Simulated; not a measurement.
## C vacancy in SiC

Level of theory: DFT PBE, scalar-relativistic, plane waves, PAW. Settings: 420 eV cutoff, 2×2×2 k-mesh, Gaussian smearing of 0.01 eV, collinear spin in charge +1 alone.

Host crystal, relaxed:

```yaml
crystal:
  lattice:
    - [3.09194, 0.00000, 0.00000]
    - [-1.54597, 2.67770, 0.00000]
    - [0.00000, 0.00000, 5.07429]
  atoms:
    - { symbol: Si, position: [0.33333, 0.66667, 0.49958] }
    - { symbol: Si, position: [0.66667, 0.33333, 0.99958] }
    - { symbol: C, position: [0.33333, 0.66667, 0.87542] }
    - { symbol: C, position: [0.66667, 0.33333, 0.37542] }
```

Supercell of 16 atoms, rows in host cell vectors: 0 0 -1; 0 -2 0; -2 0 0. Atoms relax at the host's cell, keeping the symmetry that the supercell leaves at the site. The cell is small, so energies carry finite-size errors of tenths of an eV. The host's Kohn–Sham gap is 2.31 eV. Atoms are taken from and returned to the elements' standard states. Charged cells are corrected for image charges with the computed static dielectric tensor (mean 10.6) and aligned with the host's potential at far atoms (alignment terms reach 1.51 eV; the program doubts the alignment in some charges, where it is up to 1.51 eV). No band-filling term is added, and the Fermi level counts from the host's valence band top.

Defect: C vacancy at (0.333, 0.667, 0.875) of the host cell.

Q: What is the formation energy of the neutral defect?

A: 3.41 eV.

Q: Does the neutral defect carry a moment, and how do its surroundings relax?

A: The neutral run had no spin polarisation, so a moment wasn't tested. The nearest neighbours before are 3 Si at 1.89 Å, 1 Si at 1.91 Å; after relaxation the atoms near the site are 3 Si at 1.90 Å, 1 Si at 1.93 Å; the largest move is 0.03 Å.

Q: Charges +2, +1, 0 were computed. Which is stable where in the gap?

A: Among the charges computed the stable one is +1 at the valence band top, changing to 0 at 1.02 eV. In charge +1, 0 the cell has partly filled bands: a level of the defect may be part filled, the carrier may sit in the host's bands, or levels may cross between the k points, so transitions that involve it are doubtful. Levels between neighbouring charges: (+2/+1) -0.22 eV, (+1/0) 1.02 eV.

Cost: 4 runs of about 0.43 core-minutes in all, on Intel Xeon Gold 6455B (Sapphire Rapids) (shared hosts).